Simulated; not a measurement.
**Calculated field gradients at the nuclei for YF₃**

The cell is a Materials Project structure (computed, not necessarily an observed phase).

Space group Pnma (No. 62); a = 6.3882, b = 6.8562, c = 4.3554 Å.

```
site  Wyckoff  site symmetry       x       y       z
   Y       4c            .m.  0.6308  0.7500  0.9367
  F5       8d              1  0.1655  0.4371  0.3814
  F9       4c            .m.  0.5218  0.2500  0.5860
```

One atom of each set is listed.

Level of theory: DFT, PBE, plane waves and PAW (field gradients read without the response of the frozen cores, which leaves them typically 4 to 6 % off), scalar-relativistic, 420 eV cutoff, Γ-centred 3×3×5 k-points, Fermi–Dirac smearing 0.02 eV.

Conventions: |V_zz| ≥ |V_yy| ≥ |V_xx|, η = (V_xx − V_yy)/V_zz, C_Q = eQV_zz/h.

(1) Which values are expected at the nuclei?

Answers

(1) 

```json
{"site": "Y", "atoms": "4", "first shell": "9 F at 2.29–2.48 Å", "V_zz (10²¹ V/m²)": "6.44", "η": "0.45", "C_Q (MHz)": "–"}
{"site": "F5", "atoms": "8", "first shell": "3 Y at 2.29–2.30 Å", "V_zz (10²¹ V/m²)": "-5.37", "η": "0.49", "C_Q (MHz)": "–"}
{"site": "F9", "atoms": "4", "first shell": "3 Y at 2.30–2.48 Å", "V_zz (10²¹ V/m²)": "-5.75", "η": "0.39", "C_Q (MHz)": "–"}
```

At F5 and F9 V_zz stands upright on the plane through its three neighbours (within 3°) in each case.

Y, F have no stable isotope with a ground-state quadrupole moment in the table, so no C_Q is given.

Without spin–orbit coupling (the program notes it for Y) the gradients can shift by some per cent, and by up to a factor of two, as the program warns.

A run of the calculation behind this (16 atoms in its input) took 19 s of wall time on one thread of Arm Neoverse V1. The command was `dft run input.yaml --threads 1 --pin off --max-ram 2560MiB --backend cpu --events-out ev --progress --plain --runs-dir out`. The host was shared, and the program was a development build.
